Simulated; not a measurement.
## What spin–orbit coupling does to the bands of LaSb

```xyz
2
Lattice="0.0000 3.2812 3.2812 3.2812 0.0000 3.2812 3.2812 3.2812 0.0000" Properties=species:S:1:pos:R:3 pbc="T T T"
La    0.0000    0.0000    0.0000
Sb    3.2812    3.2812    3.2812
```

Atom numbers follow the list: La1, Sb2.

The conventional cell has a = 6.562 Å, b = 6.562 Å, c = 6.562 Å, α = 90.00°, β = 90.00°, γ = 90.00°. La (atom 1) is surrounded by 6 Sb at 3.28 Å. Sb (atom 2) has 6 La at 3.28 Å as nearest neighbours.

The cell is the one relaxed in the Materials Project (mp-1065), not relaxed further here; entries there can be hypothetical.

Levels of theory: DFT, PBE, all-electron LAPW, scalar-relativistic; DFT, PBE, all-electron LAPW, Dirac equation with spin-orbit coupling.

Sampling and basis: a Γ-centred 9×9×9 k mesh, Fermi–Dirac smearing of 0.05 eV, basis error target 0.25 meV/atom, no spin polarisation.

Levels between -8 and 1 eV, each run counted from its own valence-band top where it has a gap, else its Fermi level. Scalar levels are listed once for both spins; with the coupling every spinor state is counted. Levels near the edges of the range can cross them.

Problem. At Γ (0.000, 0.000, 0.000) the scalar-relativistic levels are 0.19 (×3). What are they with spin–orbit coupling?

Solution. -0.26 (×2), 0.30 (×4).

Problem. At W (0.500, 0.250, 0.750) the scalar-relativistic levels are -1.71, -1.37 (×2). What are they with spin–orbit coupling?

Solution. -1.85 (×2), -1.41 (×2), -1.39 (×2).

Problem. At L (0.500, 0.500, 0.500) the scalar-relativistic levels are -7.64, -3.13, -1.58 (×2). What are they with spin–orbit coupling?

Solution. -7.68 (×2), -3.21 (×2), -1.75 (×2), -1.52 (×2).

Run times: of two timed runs behind this (inputs of 2 atoms), the shorter took 19 s of wall time and the longer 3.7 min, on one thread (processor not recorded). Launch command: `dft run input.yaml --threads 1 --pin off --max-ram 2048MiB --backend cpu --events-out ev --progress --plain --runs-dir out`. The program was a development build.
